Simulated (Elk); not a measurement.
MgO:

```
Mg O
1.0
     2.93802    0.00000    0.00000
    -1.46901    2.54440    0.00000
     0.00000    0.00000    2.67968
Mg O
1 1
Direct
  0.00000 0.00000 0.00000
  0.33333 0.66667 0.50000
```

Measurements of this composition are mostly on another form, of space group No. 225.

Base run:

```yaml
Program: Elk 11.2.3 (patched build)
Functional: PBEsol
Potentials_or_basis: APW+lo
rgkmax: 8
k_mesh: 10 × 10 × 10
Occupations: fermi-dirac, width 0.05 eV
Spin: no spin polarisation
```

Its results: band gap on the k mesh 2.94 eV, indirect (least direct gap 3.34 eV).

**Question.** The run is repeated on the same cell with these changes: functional from PBEsol to PBE. What comes out?

**Answer.** Band gap on the k mesh 3.03 eV, indirect (least direct gap 3.42 eV).

Wall times with 2 atoms in the input: PBEsol band structure, 58 s on 2 threads of Arm Neoverse V1; PBE band structure, 92 s on 2 threads of Arm Neoverse N1. Each time covers all that its run computed. The hosts were shared with other jobs.
